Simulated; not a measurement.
Runs of the program on CuO (Tenorite). The structure is monoclinic, space group C2/c (No. 15). The conventional cell has a = 4.684 Å, b = 3.423 Å, c = 5.129 Å, α = 90.00°, β = 99.54°, γ = 90.00°. Around Cu (site symmetry -1) lie 4 O at 1.95 to 1.96 Å. O (site symmetry 2) is surrounded by 4 Cu at 1.95 to 1.96 Å.

```csv
task,level,cell,k mesh,smearing,points for each segment of the path,atoms under strain,gap on the mesh (eV),pressure (GPa),largest force (eV/Å)
band structure,PBE,as given,10 × 10 × 5,fermi-dirac 0.05 eV,14,-,none,5.7,0.26
elastic constants,LDA,as given,7 × 7 × 4,fermi-dirac 0.05 eV,-,relaxed,none,-6.7,-
relaxation of cell and atoms,PBE,relaxed,10 × 10 × 5,fermi-dirac 0.05 eV,-,-,-,0.0,-
elastic constants,PBEsol,as given,7 × 7 × 4,fermi-dirac 0.05 eV,-,clamped,none,(a),0.38
single point,PBE,as given,10 × 10 × 5,gaussian 0.011 eV,-,-,none,5.7,0.26
```

Alike in all rows: potentials or basis built-in PAW; no spin polarisation; cutoff (eV) 420.

Estimate the missing entries.

(a) -2.7.

Caveats: the run has no spin polarisation; semilocal functionals often make such compounds metallic where correlation or magnetic order opens a gap, which also shifts bond lengths (some runs); elastic constants of metals need much finer meshes, so these are rough (some runs); the PAW data sets come from PBE, with cores solved anew for the run's functional, which leaves a small shift of forces and pressure (some runs); the cell is more than 3 GPa from zero pressure, which shifts response properties (some runs); the plane-wave basis is chosen anew once the cell has moved, so the energies of steps on either side of that aren't comparable (some runs).

A gap of «none» marks a metal or a gap under the smearing width.

Wall times with 4 atoms in the input: PBE single point, 15 s; PBE band structure, 31 s; PBEsol elastic-constant run, 1.8 min; PBE cell relaxation, 4.5 min; LDA elastic-constant run, 6.7 min. They ran on 2 threads of Intel Xeon at 2.5 GHz (Skylake/Cascade Lake). Launch command: `dft run input.yaml --threads 2 --pin off --max-ram 5632MiB --backend cpu --events-out ev --progress --plain --runs-dir out`. The times give a sense of scale, and aren't a controlled comparison. The hosts were shared, and the program was a development build.
